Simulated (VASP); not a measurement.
Wanted: the native input for a VASP 6.6.1 run.

- Task: single point
- Functional: PBE
- Potentials or basis: VASP PAW PBE potentials, release 64 (In_d_GW, P_GW)
- Cutoff: 550 eV
- k mesh: 7 × 7 × 4
- Occupations: gaussian, width 0.02 eV
- Spin: no spin polarisation
- Further INCAR settings: ALGO = Normal; EDIFF = 1e-06; NBANDS = 26

The structure of InP lies in POSCAR:

```
InP
1.0
    4.1681106533      0.0000000000      0.0000000000
   -2.0840553266      3.6096897115      0.0000000000
    0.0000000000      0.0000000000      6.8399900700
In P
2 2
Direct
    0.3333333333      0.6666666667      0.0001962500
    0.6666666667      0.3333333333      0.5001962500
    0.3333333333      0.6666666667      0.3748047500
    0.6666666667      0.3333333333      0.8748047500
```

Measurements of this composition are mostly on another form, of space group No. 216.

The input as run:

INCAR

```
PREC = Accurate ; ENCUT = 550
EDIFF = 1E-6 ; ISMEAR = 0
SIGMA = 0.02 ; LREAL = False
LASPH = True ; NELM = 60
ALGO = Normal ; ISIF = 2
LWAVE = False ; LCHARG = False
GGA = PE ; NBANDS = 26
```

KPOINTS

```
regular mesh
0
Gamma
  7 7 4
```

Potentials or basis: VASP PAW PBE potentials, release 64 (In_d_GW, P_GW).

The run is started by

```bash
$ cat potpaw_PBE.64/In_d_GW/POTCAR potpaw_PBE.64/P_GW/POTCAR > POTCAR
$ mpirun -np 1 vasp_std > vasp.out
```

It gave:

The pressure is 1.7 GPa and the band gap on the k mesh is 0.65 eV, direct.

Caveat: spin-orbit coupling is left out, which moves the levels of the heavy elements.

Run time: 80 s on 1 thread of Intel(R) Xeon(R) Platinum 8375C CPU @ 2.90GHz (Ice Lake) (shared host), peak memory 0.27 GiB.
